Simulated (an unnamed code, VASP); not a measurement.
## CdO (Monteponite) in VASP and in the unnamed code

run.py

```python
from ase.calculators.vasp import Vasp
from ase.dft.bandgap import bandgap
from ase.io import read

atoms = read('CdO.cif')
calc = Vasp(
    directory='calc',
    xc='pbesol',
    pp='PBE',
    setups='recommended',
    pp_version='54',
    prec='Accurate',
    encut=520,
    ediff=1e-06,
    ismear=0,
    sigma=0.1,
    lreal=False,
    lasph=True,
    nelm=80,
    algo='Normal',
    isif=2,
    lwave=False,
    lcharg=True,
    lelf=True,
    lvhar=True,
    kpts=[10, 10, 10],
    gamma=True,
    nbands=16,
)
atoms.calc = calc

print('energy (eV):', atoms.get_potential_energy())
print('free energy (eV):', atoms.get_potential_energy(force_consistent=True))
print('forces (eV/A):')
print(atoms.get_forces())
print('stress (eV/A^3, Voigt):', atoms.get_stress())
print('Fermi level (eV):', calc.get_fermi_level())
gap, top, bottom = bandgap(calc)
print('band gap (eV):', gap, 'from (spin, k, band)', top, 'to', bottom)
```

File CdO.cif:

```cif
data_CdO
_cell_length_a 3.32269476
_cell_length_b 3.32269476
_cell_length_c 3.32269476
_cell_angle_alpha 60.00000000
_cell_angle_beta 60.00000000
_cell_angle_gamma 60.00000000
_space_group_name_H-M_alt 'P1'
_space_group_name_Hall 'P 1'
_space_group_IT_number 1
loop_
_space_group_symop_operation_xyz
'x,y,z'
loop_
_atom_site_label
_atom_site_type_symbol
_atom_site_symmetry_multiplicity
_atom_site_Wyckoff_symbol
_atom_site_fract_x
_atom_site_fract_y
_atom_site_fract_z
_atom_site_occupancy
Cd1 Cd 1 a 0.0000000000 0.0000000000 0.0000000000 1
O1 O 1 a 0.5000000000 0.5000000000 0.5000000000 1
```

input.yaml

```yaml
crystal:
  lattice:
    - [0.0, 2.3495, 2.3495]
    - [2.3495, 0.0, 2.3495]
    - [2.3495, 2.3495, 0.0]
  atoms:
    - { symbol: Cd, position: [0.0, 0.0, 0.0] }
    - { symbol: O, position: [0.5, 0.5, 0.5] }
hamiltonian:
  xc: pbesol
  pseudopotentials: { kind: paw }
kpoints:
  mp_grid: { grid: [10, 10, 10] }
scf:
  occupations: { method: gaussian, width: 0.1 }
output:
  forces: true
  stress: true
  eigenvalues: true
  write_density: true
  write_potential: true
  elf: true
  volumetric_format: npy
```

Alike in both runs: task single point; functional PBEsol; k mesh 10 × 10 × 10; occupations gaussian, width 0.1 eV; no spin polarisation.

|  | VASP | unnamed code |
| --- | --- | --- |
| version | VASP 6.6.1 | unnamed code |
| potentials or method | VASP PAW PBE potentials, release 54 (Cd, O) | unnamed-code PAW |
| plane-wave cutoff (eV) | 520 | 420 |
| valence electrons in the cell | 18 | 26 |

|  | VASP | unnamed code | unnamed code less VASP |
| --- | --- | --- | --- |
| gap on the k mesh at the Fermi level (eV) | none | none | - |
| pressure (GPa) | 0.7 | -0.8 | -1.54 |

A gap of «none» marks a metal or a gap that the smearing closes. The two sets of potentials don't hold the same shells in valence.

Caveats: this crystal is a semiconductor, whose small gap the functional closes, so the metal is an error of the method; the PAW data sets were made with another functional, which shifts forces and pressure a little (VASP); the pressure holds a Pulay correction of +0.5 GPa for the finite cutoff (unnamed code); the PAW data sets come from PBE, with cores solved anew for the run's functional, which leaves a small shift of forces and pressure (unnamed code).

How long it took:

|  | VASP | unnamed code |
| --- | --- | --- |
| wall time | not given | 1.1 s |
| run on | 1 core | 2 threads |
| processor | Intel Xeon Platinum 8559C (Emerald Rapids) | Arm Neoverse V1 |
| launch command | `python run.py` | `dft run input.yaml --threads 2 --pin off --max-ram 5632MiB --backend cpu --events-out ev --progress --plain --runs-dir out` |

Each time is that of a single run on a shared host, so it is rough. A time includes anything else that the run computed. The unnamed code was a development build.
